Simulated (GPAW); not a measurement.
# NaFeO2 (R-3m) in GPAW: settings compared

One crystal, NaFeO2, is run at these levels: PBE+U, LDA; tasks: single point, energy-loss spectrum, magnons.

All numbers are computed with GPAW 26.7.0; they aren't measurements. Logs are shortened: lines on timing, memory, paths and dates and some standing lists are left out, and cuts for length are marked. The log counts tension as positive stress, the text compression.

### 1 The structure

It takes space group R-3m (No. 166, trigonal). The conventional cell has a = 3.018 Å, b = 3.018 Å, c = 16.011 Å, α = 90.00°, β = 90.00°, γ = 120.00°. Fe (site symmetry -3m) is surrounded by 6 O at 2.06 Å. Around Na (site symmetry -3m) lie 6 O at 2.35 Å. Around O (site symmetry 3m) lie 3 Fe at 2.06 Å and 3 Na at 2.35 Å.

The cell is a database's computed one.

### 2 Single point, PBE+U, collinear spin, ferromagnetic start

The input, run.py:

```python
import spglib
from ase import Atoms
from ase.dft.bandgap import bandgap
from ase.io import read, write
from ase.units import GPa
from gpaw import GPAW, PW, setup_paths

setup_paths.insert(0, '.')

atoms = read('NaFeO2.cif')
cell, positions, numbers = spglib.find_primitive(
    (atoms.cell[:], atoms.get_scaled_positions(), atoms.numbers), symprec=1e-4)
atoms = Atoms(numbers, cell=cell, scaled_positions=positions, pbc=True)
atoms.set_initial_magnetic_moments([4.0, 0.0, 0.0, 0.0])

calc = GPAW(mode=PW(550),
            xc='PBE',
            kpts={'size': (7, 7, 7), 'gamma': True},
            occupations={'name': 'fermi-dirac', 'width': 0.05},
            setups={'Fe': 'jth:d,5.0', 'Na': 'jth', 'O': 'jth'},
            nbands=-14,
            maxiter=120,
            txt='gpaw.txt')
atoms.calc = calc
energy = atoms.get_potential_energy()
forces = atoms.get_forces()
stress = atoms.get_stress()
calc.write('gs.gpw')
write('result.traj', atoms)
print(f'Energy: {energy:.6f} eV')
print('Forces (eV/A):')
print(forces.round(4))
print('Stress (GPa):', (stress / GPa).round(3))
print('Moments:', calc.get_magnetic_moments().round(3))
print('Fermi level:', round(calc.get_fermi_level(), 4), 'eV')
print(f'Gap: {bandgap(calc)[0]:.4f} eV, direct: {bandgap(calc, direct=True)[0]:.4f} eV')
```

The input, NaFeO2.cif:

```cif
data_NaFeO2
_cell_length_a 3.01800599
_cell_length_b 3.01800599
_cell_length_c 16.01116415
_cell_angle_alpha 90.00000000
_cell_angle_beta 90.00000000
_cell_angle_gamma 120.00000000
_space_group_name_H-M_alt 'R-3m'
_space_group_name_Hall '-R 3 2"'
_space_group_IT_number 166
loop_
_space_group_symop_operation_xyz
'x,y,z'
'-x,-y,-z'
'-y,x-y,z'
'y,-x+y,-z'
'-x+y,-x,z'
'x-y,x,-z'
'y,x,-z'
'-y,-x,z'
'x-y,-y,-z'
'-x+y,y,z'
'-x,-x+y,-z'
'x,x-y,z'
'x+2/3,y+1/3,z+1/3'
'-x+2/3,-y+1/3,-z+1/3'
'-y+2/3,x-y+1/3,z+1/3'
'y+2/3,-x+y+1/3,-z+1/3'
'-x+y+2/3,-x+1/3,z+1/3'
'x-y+2/3,x+1/3,-z+1/3'
'y+2/3,x+1/3,-z+1/3'
'-y+2/3,-x+1/3,z+1/3'
'x-y+2/3,-y+1/3,-z+1/3'
'-x+y+2/3,y+1/3,z+1/3'
'-x+2/3,-x+y+1/3,-z+1/3'
'x+2/3,x-y+1/3,z+1/3'
'x+1/3,y+2/3,z+2/3'
'-x+1/3,-y+2/3,-z+2/3'
'-y+1/3,x-y+2/3,z+2/3'
'y+1/3,-x+y+2/3,-z+2/3'
'-x+y+1/3,-x+2/3,z+2/3'
'x-y+1/3,x+2/3,-z+2/3'
'y+1/3,x+2/3,-z+2/3'
'-y+1/3,-x+2/3,z+2/3'
'x-y+1/3,-y+2/3,-z+2/3'
'-x+y+1/3,y+2/3,z+2/3'
'-x+1/3,-x+y+2/3,-z+2/3'
'x+1/3,x-y+2/3,z+2/3'
loop_
_atom_site_label
_atom_site_type_symbol
_atom_site_symmetry_multiplicity
_atom_site_Wyckoff_symbol
_atom_site_fract_x
_atom_site_fract_y
_atom_site_fract_z
_atom_site_occupancy
Fe1 Fe 3 b 0.3333333333 0.6666666667 0.1666666667 1
Na1 Na 3 a 0.0000000000 0.0000000000 0.0000000000 1
O1 O 6 c 0.0000000000 0.0000000000 0.2348611600 1
```

Potentials or basis: JTH PAW 2.0, PBE, pw.

Launch:

```bash
$ OMP_NUM_THREADS=1 python run.py
```

gpaw.txt:

```text
__  _  _
 | _ |_)|_||  |
 |__||  | ||/\| - 26.7.0

Input parameters:
  mode=PW(ecut=550.0),
  kpts=MonkhorstPack(size=(7, 7, 7), gamma=True),
  maxiter=120,
  nbands=-14,
  occupations=Occupations(name='fermi-dirac', width=0.05),
  setups={'Fe': 'jth:d,5.0', 'Na': 'jth', 'O': 'jth'},
  xc=XC(name='PBE')

Diagonalizing LCAO Hamiltonian
Converting LCAO to pw mode

       O

       Fe

       O

       Na

Atoms  # Å, Bohr magnetons
|   | symbol |         x |         y |         z |    initial magnetic moments |
|---|--------|-----------|-----------|-----------|-----------------------------|
| 0 |     Fe | -0.000000 | -0.000000 |  8.005582 | ( 0.0000,  0.0000,  4.0000) |
| 1 |     Na | -0.000000 | -0.000000 | -0.000000 | ( 0.0000,  0.0000,  0.0000) |
| 2 |      O |  0.000000 | -0.000000 |  3.760401 | ( 0.0000,  0.0000,  0.0000) |
| 3 |      O | -0.000000 | -0.000000 | 12.250764 | ( 0.0000,  0.0000,  0.0000) |

Unit cell  # Å
| periodic |         x |         y |        z |  lengths |    angles |
|----------|-----------|-----------|----------|----------|-----------|
|      yes |  1.509003 |  0.871223 | 5.337055 | 5.614292 | 31.183230 |
|      yes | -1.509003 |  0.871223 | 5.337055 | 5.614292 | 31.183230 |
|      yes |  0.000000 | -1.742447 | 5.337055 | 5.614292 | 31.183230 |

Number of symmetries: 12
Symmetry operations  # r_c * U_cc + t_c -> r_c
|    | kind |            matrix            |
|----|------|------------------------------|
|  0 |  E   |  1, 0, 0,  0, 1, 0,  0, 0, 1 |
|  1 |  σ   |  1, 0, 0,  0, 0, 1,  0, 1, 0 |
|  2 |  σ   |  0, 1, 0,  1, 0, 0,  0, 0, 1 |
|  3 |  C3  |  0, 1, 0,  0, 0, 1,  1, 0, 0 |
|  4 |  C3  |  0, 0, 1,  1, 0, 0,  0, 1, 0 |
|  5 |  σ   |  0, 0, 1,  0, 1, 0,  1, 0, 0 |
|  6 |  C2  |  0, 0,-1,  0,-1, 0, -1, 0, 0 |
|  7 |  S6  |  0, 0,-1, -1, 0, 0,  0,-1, 0 |
|  8 |  S6  |  0,-1, 0,  0, 0,-1, -1, 0, 0 |
|  9 |  C2  |  0,-1, 0, -1, 0, 0,  0, 0,-1 |
| 10 |  C2  | -1, 0, 0,  0, 0,-1,  0,-1, 0 |
| 11 |  i   | -1, 0, 0,  0,-1, 0,  0, 0,-1 |

BZ-sampling:
  Number of BZ points: 343
  Number of IBZ points: 44

  Monkhorst-Pack size: [7, 7, 7]
  Monkhorst-Pack shift: [0, 0, 0]

K-points  # in reciprocal-cell coordinates
|     |                                coordinates |     weight |
|-----|--------------------------------------------|------------|
|   0 | (  0.00000000,   0.00000000,   0.00000000) | 0.00291545 |
|   1 | (  0.14285714,   0.00000000,  -0.14285714) | 0.01749271 |
|   2 | (  0.14285714,   0.00000000,   0.00000000) | 0.01749271 |
|   3 | (  0.14285714,   0.14285714,  -0.14285714) | 0.01749271 |
|   4 | (  0.14285714,   0.14285714,   0.00000000) | 0.01749271 |
|   5 | (  0.14285714,   0.14285714,   0.14285714) | 0.00583090 |
|   6 | (  0.28571429,  -0.14285714,  -0.14285714) | 0.01749271 |
|   7 | (  0.28571429,   0.00000000,  -0.28571429) | 0.01749271 |
|   8 | (  0.28571429,   0.00000000,  -0.14285714) | 0.03498542 |
|   9 | (  0.28571429,   0.00000000,   0.00000000) | 0.01749271 |
| ... |                                            |            |
|  43 | (  0.42857143,   0.42857143,   0.42857143) | 0.00583090 |

Plane wave coefficients: 1245
Cutoff: 550.0 eV

Spin-components: 2 (collinear spins)
Bands:           34
Projectors:      18
Spin-degeneracy: 1
Datatype:        complex128

Parallelization:
  kpt:    1
  domain: 1
  band:   1

Density:
  Valence electrons: 37.0
  Components: 2
  Grid points: [32 32 32]
  Charge: 0.0  # |e|

Potential:
  Grid points: [32 32 32]

species:
  Fe:
    name:    Iron
    Z:       26.0
    valence: 16
    core:    10
    charge:  0.0  # [|e|]
    Hubbard: {U: 5.0,  # eV
              l: 2,
              scale: True}
    compensation charges:
      type: sinc
      rc: 0.96  # [Å]
      lmax: 2
    cutoffs:
      filter: 1.12  # [Å]
      core: 0.82  # [Å]
    projectors
    | kind |    occ | energy [eV] | rcut [Å] |
    |------|--------|-------------|----------|
    |   3s |  2.000 |     -89.481 |    1.065 |
    |   4s |  1.000 |      -4.255 |    1.065 |
    |   3p |  6.000 |     -55.645 |    0.956 |
    |    p |        |      47.620 |    0.956 |
    |   3d |  7.000 |      -3.815 |    1.065 |
    |    d |        |      27.211 |    1.065 |

    Using partial waves for Fe as LCAO basis

  Na:
    name:    Sodium
    Z:       11.0
    valence: 9
    core:    2
    charge:  0.0  # [|e|]
    compensation charges:
      type: sinc
      rc: 0.74  # [Å]
      lmax: 2
    cutoffs:
      filter: 0.85  # [Å]
      core: 0.60  # [Å]
    projectors
    | kind |    occ | energy [eV] | rcut [Å] |
    |------|--------|-------------|----------|
    |   2s |  2.000 |     -56.753 |    0.848 |
    |   3s |  1.000 |      -2.744 |    0.848 |
    |   2p |  6.000 |     -28.673 |    0.794 |
    |   3p |  0.000 |      -0.743 |    0.794 |

    Using partial waves for Na as LCAO basis

  O:
    name:    Oxygen
    Z:       8.0
    valence: 6
    core:    2
    charge:  0.0  # [|e|]
    compensation charges:
      type: sinc
      rc: 0.64  # [Å]
      lmax: 2
    cutoffs:
      filter: 0.75  # [Å]
      core: 0.85  # [Å]
    projectors
    | kind |    occ | energy [eV] | rcut [Å] |
    |------|--------|-------------|----------|
    |   2s |  2.000 |     -23.962 |    0.749 |
    |    s |        |      27.211 |    0.749 |
    |   2p |  4.000 |      -9.031 |    0.749 |
    |    p |        |      27.211 |    0.749 |

    Using partial waves for O as LCAO basis

Reference energy: -43126.492973  # eV

eigensolver:
  PPCG
  Converge bands: occupied
  niter=2

density mixing:
  MSR1-Mixer
  Pratt-step length: 0.05
  Maximum mixing coefficient: 0.75
  Old densities: 10
  SVD Regularization: 0.005
  Good broyden scale: 1.0
  Trust region scale: 1.0
  Backstep threshold: 4.0
  History deletion threshold: 6.0
  Fourier metric: weight=20.0, sigma=0.015

occupation numbers:
  Fermi-Dirac:
    width: 0.0500  # eV

poisson solver:
  ecut: 4400.0  # eV

xc functional:
  name: PBE with 2 nearest neighbor stencil

convergence criteria:
- Maximum [total energy] change in last 3 cyles: 0.0005 eV / valence electron
- Maximum integral of absolute [dens]ity change: 0.0001 electrons / valence electron
- Maximum integral of absolute [eigenst]ate change: 4e-08 eV^2 / valence electron
maximum number of iterations: 120

SCF iterations
|iter     | |      energy | eigst |  dens |  magmom |
|---------|-|-------------|-------|-------|---------|
|iter:   1| |  -26.292306 | +0.11 |       |  +3.9985|
|iter:   2| |  -25.605651 | -1.72 | -0.82 |  +4.0486|
|iter:   3| |  -24.563281 | -1.68 | -0.86 |  +4.5530|
|iter:   4| |  -24.752802 | -2.38 | -1.31 |  +4.8229|
|iter:   5| |  -24.814233 | -3.25 | -1.69 |  +4.9650|
|iter:   6| |  -24.815343 | -3.51 | -2.10 |  +5.0026|
|iter:   7| |  -24.816219c| -4.66 | -2.61 |  +5.0019|
|iter:   8| |  -24.816310c| -5.48 | -3.15 |  +5.0007|
|iter:   9| |  -24.816317c| -6.63 | -3.69 |  +4.9997|
|iter:  10| |  -24.816317c| -7.92c| -4.68c|  +4.9999|

Converged in 10 steps
Energy contributions relative to reference atoms: (reference = -43126.492973)

Energy contributions:
  Kinetic:          33.350763
  Coulomb:         -33.035462
  Zero:              0.340620
  External:          0.000000
  Xc:              -25.472238
  Entropy:          -0.000000
  Spinorbit:         0.000000
  ----------------------------
  Free energy:     -24.816317
  Extrapolated:    -24.816317

dipole moment: (0.000000, -0.000000, -42.496111)  # |e|*Ang

Total magnetic moment: (0.000000, 0.000000, 4.999884)

Local magnetic moments
|        x |        y |        z |
|----------|----------|----------|
| 0.000000 | 0.000000 | 4.283145 |  # Fe   0
| 0.000000 | 0.000000 | 0.002590 |  # Na   1
| 0.000000 | 0.000000 | 0.249185 |  # O    2
| 0.000000 | 0.000000 | 0.249185 |  # O    3

Fermi level: 5.316
Eigenvalues  # (at kpt = [0.000, 0.000, 0.000])
| band index |      eig [eV] | occ [0-1] |      eig [eV] | occ [0-1] |
|------------|---------------|-----------|---------------|-----------|
|          0 |       -86.703 |     1.000 |       -81.523 |     1.000 |
|        ... |               |           |               |           |
|         11 |        -4.065 |     1.000 |         1.655 |     1.000 |
|         12 |        -4.055 |     1.000 |         1.655 |     1.000 |
|         13 |        -3.198 |     1.000 |         3.602 |     1.000 |
|         14 |        -3.198 |     1.000 |         3.809 |     1.000 |
|         15 |         0.646 |     1.000 |         3.809 |     1.000 |
|         16 |         3.154 |     1.000 |         6.969 |     0.000 |
|         17 |         3.318 |     1.000 |         6.970 |     0.000 |
|         18 |         3.318 |     1.000 |         7.531 |     0.000 |
|         19 |         4.208 |     1.000 |         8.494 |     0.000 |
|         20 |         4.208 |     1.000 |         8.494 |     0.000 |
|         21 |         8.229 |     0.000 |         8.802 |     0.000 |
|         22 |        11.917 |     0.000 |        12.441 |     0.000 |
|         23 |        14.386 |     0.000 |        15.002 |     0.000 |
|         24 |        20.427 |     0.000 |        21.317 |     0.000 |
|         25 |        20.427 |     0.000 |        21.317 |     0.000 |
|        ... |               |           |               |           |
|         33 |        28.528 |     0.000 |        27.661 |     0.000 |

Gap: 2.280 eV
Transition (v -> c):
  (s=0, k=43, n=20, [0.43, 0.43, 0.43]) -> (s=1, k=39, n=16, [0.43, 0.43, -0.14])
Direct/indirect transitions are different
Direct gap: 2.424 eV
Transition at: (s=0->1, k=39, n=20, [0.43, 0.43, -0.14])

Forces  # eV/Ang
|        x |        y |        z |
|----------|----------|----------|
| -0.00000 |  0.00000 |  0.00000 |  # Fe   0
| -0.00000 |  0.00000 | -0.00000 |  # Na   1
|  0.00000 | -0.00000 |  0.02183 |  # O    2
|  0.00000 |  0.00000 | -0.02183 |  # O    3

Stress tensor  # eV/Ang^3
|         x |         y |         z |
|-----------|-----------|-----------|
| -0.031049 | -0.000000 | -0.000000 |
| -0.000000 | -0.031049 |  0.000000 |
| -0.000000 |  0.000000 | -0.028274 |

# Writing to gs.gpw (mode='')
```

Run time: 2.5 min. Hardware: 1 thread of Arm Neoverse V1, shared host; peak memory 0.29 GiB.

The run converged, but some of its settings lie outside the range that counts as converged, so its numbers aren't taken as properties of the crystal.

What came out:

| Quantity | Value |
| --- | --- |
| Free energy | -24.8163 eV |
| Pressure | 4.8 GPa |
| Largest force | 0.022 eV/Å |
| Band gap on the k mesh | 2.28 eV, indirect (least direct gap 2.42 eV) |
| Net moment | 5.00 μB per cell |
| Site moments | Fe +4.28; Na +0.00; O +0.25 μB |

Caveat: the cutoff is short for stress and forces, so pressures can be off by a GPa or more; the program truncates these outside data sets; an odd mesh through Γ misses points on the zone boundary, where band edges often lie; a cell with one magnetic atom can't hold antiferromagnetic order, which such compounds often take; the program warned that so skewed a cell can give wrong results.

(Continued in part 2 of 4.)
